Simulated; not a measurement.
TiClO:

```xyz
6
Lattice="3.3800 0.0000 0.0000 0.0000 3.7900 0.0000 0.0000 0.0000 8.0300" Properties=species:S:1:pos:R:3 pbc="T T T"
Ti    1.6900    0.0000    7.0503
Ti    0.0000    1.8950    0.9797
Cl    0.0000    0.0000    5.4604
Cl    1.6900    1.8950    2.5696
O     0.0000    0.0000    0.5220
O     1.6900    1.8950    7.5080
```

| Quantity | Value |
| --- | --- |
| Program | unnamed code |
| Task | relaxation of cell and atoms |
| Functional | revPBE |
| Dispersion | D3(BJ) |
| Potentials or basis | built-in PAW |
| Cutoff | 420 eV (not typed: the program's choice for these potentials) |
| k mesh | 8 × 7 × 4 |
| Occupations | fermi-dirac, width 0.05 eV |
| Spin | no spin polarisation |

At the start: volume 17.14 Å³/atom.

Task: Where does the relaxation end?

Result: It ends after 13 steps and the volume is 15.60 Å³/atom (-9.0 %); space group Pmmn (No. 59, to 0.05 Å).

The path:
| step | energy change (eV) | largest force (eV/Å) | volume (Å³) |
| --- | --- | --- | --- |
| 1 | 0.0000 | 1.6527 | 102.87 |
| 2 | -0.3412 | 0.2428 | 97.66 |
| 3 | -0.3852 | 0.2565 | 95.63 |
| 4 | -0.4105 | 0.2264 | 95.68 |
| 5 | -0.4805 | 0.9297 | 95.44 |
| 6 | -0.5292 | 0.8600 | 95.99 |
| 7 | -0.5832 | 0.1907 | 93.75 |
| 8 | -0.5985 | 0.0922 | 93.47 |
| 9 | -0.5991 | 0.0099 | 93.88 |
| 10 | -0.5990 | 0.0062 | 94.03 |
| 11 | -0.5953 | 0.0067 | 94.03 |
| 12 | -0.5962 | 0.0034 | 93.63 |
| 13 | -0.5956 | 0.0034 | 93.63 |

Final structure:
```
Ti Cl O
1.0
     3.22079    0.00000    0.00000
     0.00000    3.96675    0.00000
     0.00000    0.00000    7.32841
Ti Cl O
2 2 2
Direct
  0.50000 0.00000 0.90275
  0.00000 0.50000 0.09725
  0.00000 0.00000 0.66045
  0.50000 0.50000 0.33955
  0.00000 0.00000 0.08590
  0.50000 0.50000 0.91410
```

Caveat: the plane-wave basis is chosen anew once the cell has moved, so the energies of steps on either side of that aren't comparable; the PAW data sets come from PBE, with cores solved anew for the run's functional, which leaves a small shift of forces and pressure.

Time and hardware: the revPBE+D3(BJ) cell relaxation behind this (6 atoms in its input) took 2.3 min of wall time on 2 threads of Intel Xeon at 2.5 GHz (Skylake/Cascade Lake), with a peak memory of 0.51 GiB. Launch command: `dft run input.yaml --threads 2 --pin off --max-ram 5632MiB --backend cpu --events-out ev --progress --plain --runs-dir out`. The host was shared, so the time is rough. The program was a development build.
